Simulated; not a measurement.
Density of states of NbGeSb (P4/nmm, a = 3.732 Å, b = 3.732 Å, c = 8.240 Å, α = 90.00°, β = 90.00°, γ = 90.00°), in states per eV and primitive cell, averaged over bins of 0.5 eV. All numbers below come from DFT r2SCAN, scalar-relativistic, plane waves, PAW.

Settings: cutoff 500 eV, Γ-centred mesh 10×10×6 on the computed 6-atom cell, Gaussian smearing of 0.10 eV; no spin polarisation.

The cell is relaxed at this level. The states (both spins) are summed by tetrahedra on a 15×15×9 mesh at the self-consistent density. Energies are bin centres; the table starts no lower than −8 eV and ends at 6 eV, or lower where the solved bands end.

It is a metal at this level.

```csv
E − E_F (eV),total,Nb 4d,Sb 5p,Ge 4p,Ge 4s
-7.80,0.41,0.07,0.00,0.11,0.22
-7.30,0.31,0.06,0.00,0.09,0.16
-6.80,0.26,0.05,0.00,0.07,0.12
-6.30,0.72,0.14,0.18,0.25,0.10
-5.80,2.92,0.55,1.33,0.64,0.12
-5.30,2.84,0.58,1.25,0.56,0.13
-4.80,1.92,0.43,0.73,0.47,0.08
-4.30,2.44,0.58,0.94,0.62,0.07
-3.80,2.77,0.76,0.83,0.87,0.07
-3.30,3.61,1.15,1.06,1.06,0.07
-2.80,5.68,2.37,1.62,1.37,0.07
-2.30,6.99,3.16,2.12,1.41,0.05
-1.80,4.67,2.66,0.99,0.83,0.05
-1.30,2.43,1.57,0.44,0.31,0.02
-0.80,1.84,1.30,0.27,0.18,0.02
-0.30,1.52,1.20,0.15,0.10,0.01
0.20,1.35,0.76,0.26,0.19,0.07
0.70,2.00,1.14,0.28,0.23,0.12
1.20,4.48,2.93,0.44,0.44,0.18
1.70,7.06,4.69,0.86,0.61,0.32
2.20,4.99,2.77,0.62,0.51,0.49
2.70,3.64,1.69,0.64,0.48,0.33
3.20,2.59,0.96,0.65,0.46,0.19
```

The columns after the total are the main Löwdin projections on the occupied valence shells of the potentials; 4 others are left out. The rest of the total lies in those, in shells that are empty in the free atom, which aren't projected, and between the atoms.

Spin-orbit coupling is left out, which matters for the bands of heavy elements.

Whether NbGeSb exists in this form wasn't checked.

Timing: 4 timed runs behind this took 4.8 s to 3.3 min of wall time each, on one thread (processor not recorded). Of these: r2SCAN single point, 3.3 min. The program was a development build.
